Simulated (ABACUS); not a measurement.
AlP under changes of volume

One of the cells (20.246 Å³/atom); the others are scaled copies at fixed shape and fractional positions:

```
CELL_PARAMETERS angstrom
0.00000 2.72550 2.72550
2.72550 0.00000 2.72550
2.72550 2.72550 0.00000
ATOMIC_POSITIONS crystal
P 0.75000 0.75000 0.75000
Al 0.00000 0.00000 0.00000
```

```yaml
Program: ABACUS 3.10.1
Functional: PBEsol
Potentials_or_basis: PseudoDojo NC SR 0.4.1 PBEsol standard
Cutoff: 599 eV
Density_cutoff: 2395 eV
Basis: plane waves
k_mesh: 8 × 8 × 8
Occupations: fermi-dirac, width 0.05 eV
Spin: no spin polarisation
```

```csv
volume (Å³/atom),energy over the lowest point (meV/atom),pressure (GPa),gap on the mesh (eV)
19.031,?,?,?
19.436,14.22,4.9,1.34
19.841,4.59,2.8,1.39
20.246,0.01,0.9,1.43
20.651,0.00,-0.8,1.46
21.056,4.12,-2.4,1.50
21.461,11.97,-3.8,1.53
```

Task: What does the run at 19.031 Å³/atom give?

Result: Energy over the lowest point 29.44 meV/atom; pressure 7.2 GPa; gap on the mesh 1.30 eV.

Worked out: A Birch-Murnaghan fit of order 3 (a polynomial in V^(-2/3)) to the other rows has its minimum at 20.45 Å³/atom with B0 = V·E''(V) = 87 GPa and B' = 4.1. It gives 29.45 meV/atom at 19.031 Å³/atom, against the run's 29.44, and -dE/dV = 7.2 GPa, against 7.2. A straight line through the other rows of the gap, of slope 1.89 eV per unit of ln V, extrapolates to 1.31 eV, against the run's 1.30.

Energies are extrapolated to zero smearing.

A mesh can miss the band edges.

Cost: 7 timed runs behind this (PBEsol equation of state; inputs of 2 atoms) took 2.6 to 2.9 s of wall time each (median 2.7 s), on 4 MPI ranks of AMD EPYC 7R43 (Zen 3). Launch command: `OMP_NUM_THREADS=1 mpirun -np 4 abacus > log`. The hosts were shared with other jobs.
